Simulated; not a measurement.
The system is LaB2Rh2C.

```
CELL_PARAMETERS angstrom
-1.95224 1.95224 5.17988
1.95224 -1.95224 5.17988
1.95224 1.95224 -5.17988
ATOMIC_POSITIONS crystal
La 0.00000 0.00000 0.00000
Rh 0.75000 0.25000 0.50000
Rh 0.25000 0.75000 0.50000
C 0.50000 0.50000 0.00000
B 0.64497 0.64497 0.00000
B 0.35503 0.35503 0.00000
```

The cell comes from a database or a generator and needn't be the stable form of this composition.

```yaml
Program: an electronic-structure code
Task: single point
Functional: PBE
Potentials_or_basis: built-in PAW
Cutoff: "420 eV (not typed: the program's choice for these potentials)"
k_mesh: 10 × 10 × 10
Occupations: fermi-dirac, width 0.05 eV
Spin: no spin polarisation
```

On this cell: pressure -1.0 GPa; largest force 0.093 eV/Å; band gap on the k mesh none (metal or under the smearing width).

The same run follows on a disturbed copy (atoms moved at random, drawn with an rms of 0.05 Å):

```xyz
6
Lattice="-1.9522 1.9522 5.1799 1.9522 -1.9522 5.1799 1.9522 1.9522 -5.1799" Properties=species:S:1:pos:R:3 pbc="T T T"
La   -0.0070    0.0044    0.0008
Rh   -0.0194    1.9335    2.6202
Rh    1.8926   -0.0650    2.5893
C     0.0050   -0.0256    5.1862
B     0.0003   -0.0235    6.6669
B     0.0295    0.0019    3.7396
```

Problem. What does the disturbed cell give?

Solution. The energy (extrapolated to zero smearing) moves by +15.8 meV/atom; pressure 0.4 GPa; largest force 1.682 eV/Å; band gap on the k mesh none (metal or under the smearing width).

Forces on the atoms (eV/Å):
```
La   0.077 -0.123  0.092
Rh  -0.166 -0.228 -0.173
Rh   0.578  0.495  0.034
C   -0.074  0.069  0.922
B   -0.100 -0.118  0.774
B   -0.314 -0.095 -1.649
```

Stress tensor (GPa, compression positive):
```
-1.35  0.11 -0.60
 0.11 -1.56  0.17
-0.60  0.17  4.17
```

Timing: of two timed runs behind this (PBE single point; inputs of 6 atoms), the shorter took 5.5 s of wall time and the longer 29 s, on 2 threads of Intel Xeon Platinum 8581C (Emerald Rapids). Launch command: `dft run input.yaml --threads 2 --pin off --max-ram 5120MiB --backend cpu --events-out ev --progress --plain --runs-dir out`. The hosts were shared, and the program was a development build.
